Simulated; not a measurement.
## LiGaGe: energy from the work of forces and stress

```yaml
crystal:
  lattice:
    - [4.17500, 0.00000, 0.00000]
    - [-2.08750, 3.61566, 0.00000]
    - [0.00000, 0.00000, 6.78300]
  atoms:
    - { symbol: Li, position: [0.00000, 0.00000, 0.24700] }
    - { symbol: Li, position: [0.00000, 0.00000, 0.74700] }
    - { symbol: Ga, position: [0.33333, 0.66667, 0.05900] }
    - { symbol: Ga, position: [0.66667, 0.33333, 0.55900] }
    - { symbol: Ge, position: [0.33333, 0.66667, 0.44400] }
    - { symbol: Ge, position: [0.66667, 0.33333, 0.94400] }
```

Level of theory: DFT PBE, scalar-relativistic, plane waves, PAW.

Cutoff 420 eV; k points 12×12×6 on the computed 6-atom cell (Γ-centred); Gaussian smearing, width 0.10 eV; no spin polarisation.

At the start the stress (GPa, compression positive, xx yy zz yz xz xy) is 2.27 2.27 1.70 0.00 0.00 0.00 and the forces (eV/Å) are Li1 (0.00, 0.00, 0.07); Li2 (0.00, 0.00, 0.07); Ga3 (0.00, 0.00, -0.06); Ga4 (0.00, 0.00, -0.06); Ge5 (0.00, 0.00, -0.01); Ge6 (0.00, 0.00, -0.01). Each variant moves atoms by u and then strains the cell by ε, so an atom ends at (r + u)(1 + ε); shears are tensor components, each standing twice in ε. The starting volume is 102.39 Å³.

Variant 1: strain (xx yy zz yz xz xy, %) 0.37 0.37 -2.63 0.00 0.00 0.00, moves (Å) Li1 (0.000, 0.000, 0.072); Li2 (0.000, 0.000, 0.072); Ga3 (0.000, 0.000, 0.069); Ga4 (0.000, 0.000, 0.069); Ge5 (0.000, 0.000, -0.141); Ge6 (0.000, 0.000, -0.141). There the stress is 1.52 1.52 11.50 0.00 0.00 0.00 GPa and the forces (eV/Å) are Li1 (0.00, 0.00, 0.02); Li2 (0.00, 0.00, 0.02); Ga3 (0.00, 0.00, -1.93); Ga4 (0.00, 0.00, -1.93); Ge5 (0.00, 0.00, 1.91); Ge6 (0.00, 0.00, 1.91).

Variant 2: strain (xx yy zz yz xz xy, %) -1.45 -1.45 -7.45 0.00 0.00 0.00, moves (Å) Li1 (0.000, 0.000, 0.023); Li2 (0.000, 0.000, 0.023); Ga3 (0.000, 0.000, 0.059); Ga4 (0.000, 0.000, 0.059); Ge5 (0.000, 0.000, -0.082); Ge6 (0.000, 0.000, -0.082). There the stress is 6.25 6.25 23.02 0.00 0.00 0.00 GPa and the forces (eV/Å) are Li1 (0.00, 0.00, 0.03); Li2 (0.00, 0.00, 0.03); Ga3 (0.00, 0.00, -1.99); Ga4 (0.00, 0.00, -1.99); Ge5 (0.00, 0.00, 1.96); Ge6 (0.00, 0.00, 1.96).

Variant 3: strain (xx yy zz yz xz xy, %) -2.61 -2.61 3.39 0.00 0.00 0.00, moves (Å) Li1 (0.000, 0.000, 0.084); Li2 (0.000, 0.000, 0.084); Ga3 (0.000, 0.000, -0.053); Ga4 (0.000, 0.000, -0.053); Ge5 (0.000, 0.000, -0.030); Ge6 (0.000, 0.000, -0.030). There the stress is 6.87 6.87 -0.76 0.00 0.00 0.00 GPa and the forces (eV/Å) are Li1 (0.00, 0.00, -0.06); Li2 (0.00, 0.00, -0.06); Ga3 (0.00, 0.00, 0.25); Ga4 (0.00, 0.00, 0.25); Ge5 (0.00, 0.00, -0.19); Ge6 (0.00, 0.00, -0.19).

Variant 4: strain (xx yy zz yz xz xy, %) 3.57 3.57 -5.43 0.00 0.00 0.00, moves (Å) Li1 (0.000, 0.000, -0.062); Li2 (0.000, 0.000, -0.062); Ga3 (0.000, 0.000, 0.081); Ga4 (0.000, 0.000, 0.081); Ge5 (0.000, 0.000, -0.019); Ge6 (0.000, 0.000, -0.019). There the stress is -2.24 -2.24 11.53 0.00 0.00 0.00 GPa and the forces (eV/Å) are Li1 (0.00, 0.00, 0.10); Li2 (0.00, 0.00, 0.10); Ga3 (0.00, 0.00, -1.33); Ga4 (0.00, 0.00, -1.33); Ge5 (0.00, 0.00, 1.23); Ge6 (0.00, 0.00, 1.23).

Question: Estimate each change of free energy from forces and stresses by the trapezoid rule along the path (r + tu)(1 + tε), t from 0 to 1, and compare with the computed change.

Answer: The derivative of the energy along the path is −F·u(1 + tε) for the atoms and −V σ(1 + tε)⁻¹ : ε for the cell, with F, σ and V taken at t (σ positive in compression; 1 eV/Å³ = 160.2 GPa). Averaging t = 0 and t = 1 gives, in meV per atom:
```
variant work on atoms work on cell sum computed
      1           64.8          17.1   82.0      71.1
      2           43.2         107.7  150.8     127.9
      3            0.6          23.8   24.4      23.8
      4           23.1          40.4   63.5      58.0
```

The rule is exact for a quadratic energy surface and overshoots a term ct³ by c/2, so the difference between the last two columns measures the net anharmonic part along the path (terms of opposite sign can cancel, and the finite basis adds a little): 2 to 18 % here. The largest difference belongs to a path far outside the harmonic range.

Run times: 5 timed runs behind this (PBE single point; inputs of 6 atoms) needed 34 to 42 s of wall time each (median 36 s), on one thread (processor not recorded). The program was a development build.
